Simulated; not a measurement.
**Settings and field gradients in SiP₂O₇**

Cell: a COD entry, its atoms then relaxed with PBE in this cell.

Space group P6_3/m (No. 176); a = 4.7158, c = 11.9170 Å, γ = 120.00°.

| site | Wyckoff | site symmetry | x | y | z |
| --- | --- | --- | --- | --- | --- |
| Si | 2b | -3.. | 0.0000 | 0.0000 | 0.0000 |
| P | 4f | 3.. | 0.6667 | 0.3333 | 0.3808 |
| O7 | 12i | 1 | 0.9450 | 0.2735 | 0.0868 |
| O13 | 2d | -6.. | 0.6667 | 0.3333 | 0.2500 |

One atom of each set is listed.

Reference run. Computed with an electronic-structure code: DFT, PBE, plane waves and PAW, scalar-relativistic, 420 eV cutoff, Γ-centred 6×6×2 k-points, Fermi–Dirac smearing 0.02 eV.

It gives V_zz (10²¹ V/m²) O13 15.91 (η 0.00), P 4.11 (η 0.00), Si 0.23 (η 0.00), among others. Each of these runs changes the input as listed (caps on SCF iterations aside):

A. basis.ecutwfc: not typed → 600 eV; basis.ecutrho_ratio: not typed → 8; kpoints.mp_grid.grid: [6, 6, 2] → [5, 5, 2]
B. scf.algorithm: not typed → density_mixing

Problem. How does each run end, and how far do the gradients move?

Solution. 

```tsv
run	O13 V_zz (η)	P V_zz (η)	Si V_zz (η)	largest change of a gradient tensor, all atoms	note
A	15.94 (0.00)	4.12 (0.00)	0.23 (0.00)	0.03	converged; mesh coarser than the reference's
B	15.91 (0.00)	4.11 (0.00)	0.23 (0.00)	0.00	converged
```

Run A moves them most, on O13 (V_zz from 15.91 to 15.94).

Run A changes basis.ecutwfc, basis.ecutrho_ratio, kpoints.mp_grid.grid together, so the table can't tell their shares apart.

On the reference run: At this cell the PBE pressure is 5 GPa (principal stresses up to 8 GPa in size), so with PBE the cell would grow if it were relaxed. The database positions were far from equilibrium, so the relaxed structure may not be the compound's real one.

Time and hardware: 3 timed runs behind this (inputs of 20 atoms) needed 20 s to 2 min of wall time each, on one thread of Intel Xeon Platinum 8375C (Ice Lake). Launch command: `dft run input.yaml --threads 1 --pin off --max-ram 2560MiB --backend cpu --events-out ev --progress --plain --runs-dir out`. The hosts were shared, so the times are rough. The program was a development build.
